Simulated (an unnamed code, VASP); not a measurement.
## SiRu in VASP and in the unnamed code

The input INCAR:

```
SYSTEM = SiRu
ALGO = Fast
EDIFF = 1E-6
EDIFFG = -0.005
ENCUT = 600
GGA = PE
IBRION = 2
ISIF = 3
ISMEAR = 0
LASPH = .TRUE.
LCHARG = .FALSE.
LREAL = .FALSE.
LWAVE = .FALSE.
NELM = 100
NSW = 100
PREC = Accurate
SIGMA = 0.1
```

The input KPOINTS:

```
k-points
0
G
  14 14 14
  0 0 0
```

POSCAR

```
SiRu
1.0
    2.9161240700      0.0000000000      0.0000000000
    0.0000000000      2.9161240700      0.0000000000
    0.0000000000      0.0000000000      2.9161240700
Si Ru
1 1
Direct
    0.5000000000      0.5000000000      0.5000000000
    0.0000000000      0.0000000000      0.0000000000
```

Input for the unnamed code:

```yaml
crystal:
  lattice:
    - [2.91612407, 0.0, 0.0]
    - [0.0, 2.91612407, 0.0]
    - [0.0, 0.0, 2.91612407]
  atoms:
    - { symbol: Si, position: [0.5, 0.5, 0.5] }
    - { symbol: Ru, position: [0.0, 0.0, 0.0] }
basis:
  ecutwfc: 420
kpoints:
  mp_grid: { grid: [14, 14, 14] }
hamiltonian:
  xc: pbe
scf:
  occupations: { method: gaussian, width: 0.1 }
output:
  forces: true
  stress: true
  eigenvalues: true
relax:
  adjacent_minimum: "off"
  f_tol: 0.005
  max_steps: 80
  cell: { stress_tol: 0.05 }
```

The cell comes from a database or a generator and needn't be the stable form of this composition.

Alike in both runs: task relaxation of cell and atoms; functional PBE; k mesh 14 × 14 × 14; occupations gaussian, width 0.1 eV; no spin polarisation.

```csv
,VASP,unnamed code
version,VASP 6.6.1,unnamed code
potentials or method,"VASP PAW PBE potentials, release 64 (Si, Ru_pv)","scalar-relativistic, plane waves, PAW"
plane-wave cutoff (eV),600,420
valence electrons in the cell,18,20
```

|  | VASP | unnamed code | unnamed code less VASP |
| --- | --- | --- | --- |
| gap on the k mesh at the Fermi level, each at its own relaxed structure (eV) | none | none | - |
| relaxed volume (Å³/atom) | 12.65 | 12.65 | +0.001 |
| relaxed cell length with the largest relative difference (Å) | 2.936 | 2.936 | 0.0000 |
| energy change over the relaxation (meV/atom) | -4 | -4 | -0.1 |

A gap of «none» marks a metal or a gap that the smearing closes. The two sets of potentials don't hold the same shells in valence.

Time and hardware:

- unnamed code: 14 s of wall time on 1 thread of an Intel Xeon Platinum 8259CL (Skylake/Cascade Lake), started by `dft run input.yaml --threads 1 --pin off --max-ram 2560MiB --backend cpu --events-out ev --progress --plain --runs-dir out`.

Each time is that of a single run on a shared host, so it is rough. The unnamed code's time covers its whole relaxation, of 4 steps. The unnamed code was a development build.
